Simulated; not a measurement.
**Structure relaxation of InNi₃N**

The calculation used an electronic-structure code, DFT PBE, scalar-relativistic, plane waves, PAW. Cutoff 420 eV, Γ-centred k mesh, Gaussian smearing, no spin polarisation in the final step.

The start is a database structure of InNi₃N, space group Pm-3m (No. 221).

```xyz
5
Lattice="3.8399 0.0000 0.0000 0.0000 3.8399 0.0000 0.0000 0.0000 3.8399" Properties=species:S:1:pos:R:3 pbc="T T T"
In    0.0000    0.0000    0.0000
Ni    1.9199    1.9199    0.0000
Ni    1.9199    0.0000    1.9199
Ni    0.0000    1.9199    1.9199
N     1.9199    1.9199    1.9199
```

Steps on the 4×4×4 mesh (5 atoms). 4 of 4 steps are shown, and the free energy counts from the last. Trial steps that were taken back and renewals of the plane-wave basis can be among the rows.

| step | ΔF (meV/atom) | V (Å³/atom) | P (GPa) |
| --- | --- | --- | --- |
| 1 | 6.0 | 11.32 | 5.81 |
| 2 | 1.2 | 11.53 | 2.14 |
| 3 | 0.6 | 11.65 | 0.11 |
| 4 | 0.0 | 11.65 | 0.15 |

A final relaxation ran on a 10×10×10 mesh. The relaxed crystal, Pm-3m (No. 221):

```
In Ni N
1.0
     3.87689    0.00000    0.00000
     0.00000    3.87689    0.00000
     0.00000    0.00000    3.87689
In Ni N
1 3 1
Direct
  0.00000 0.00000 0.00000
  0.50000 0.50000 0.00000
  0.50000 0.00000 0.50000
  0.00000 0.50000 0.50000
  0.50000 0.50000 0.50000
```

```json
{
  "Volume per atom": "11.65 Å³",
  "Density": "8.69 g/cm³",
  "Energy over the elements": "-0.07 eV/atom",
  "Gap on the 10×10×10 mesh": "0 eV (a metal)"
}
```

Formation energies are uncorrected and refer to the elements' standard structures at the same level (N₂ as a molecule).

The final run used a 10×10×10 mesh on its 5-atom cell and 0.10 eV smearing. The k mesh leaves about 4 meV/atom of noise in metals.

A structure relaxed within its symmetry needn't be a true minimum.

Cost: 3 runs of about 0.63 core-minutes in all, on Arm Neoverse V2 (shared hosts).